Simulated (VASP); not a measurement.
Crystal: InTe.

```
CELL_PARAMETERS angstrom
0.00000 3.08000 3.08000
3.08000 0.00000 3.08000
3.08000 3.08000 0.00000
ATOMIC_POSITIONS crystal
Te 0.50000 0.50000 0.50000
In 0.00000 0.00000 0.00000
```

Base run:

```yaml
Program: VASP 6.6.1
Functional: revTPSS
Potentials_or_basis: VASP PAW PBE potentials, release 64 (Te, In_d)
Cutoff: 520 eV
k_mesh: 8 × 8 × 8
Occupations: fermi-dirac, width 0.05 eV
Spin: no spin polarisation
```

Its results: pressure 0.7 GPa.

**Question.** The run is repeated on the same cell with these changes: functional from revTPSS to PBE; occupations from fermi-dirac, width 0.05 eV to gaussian, width 0.012 eV. What comes out?

**Answer.** Pressure 3.0 GPa.

Caveats: the PAW data sets were made with another functional, which shifts forces and pressure a little (some runs).

Of two timed runs behind this (inputs of 2 atoms), the shorter took 14 s of wall time and the longer 3.9 min, on one MPI rank of Intel Xeon Platinum 8259CL (Skylake/Cascade Lake). The hosts were shared, so the times are rough.
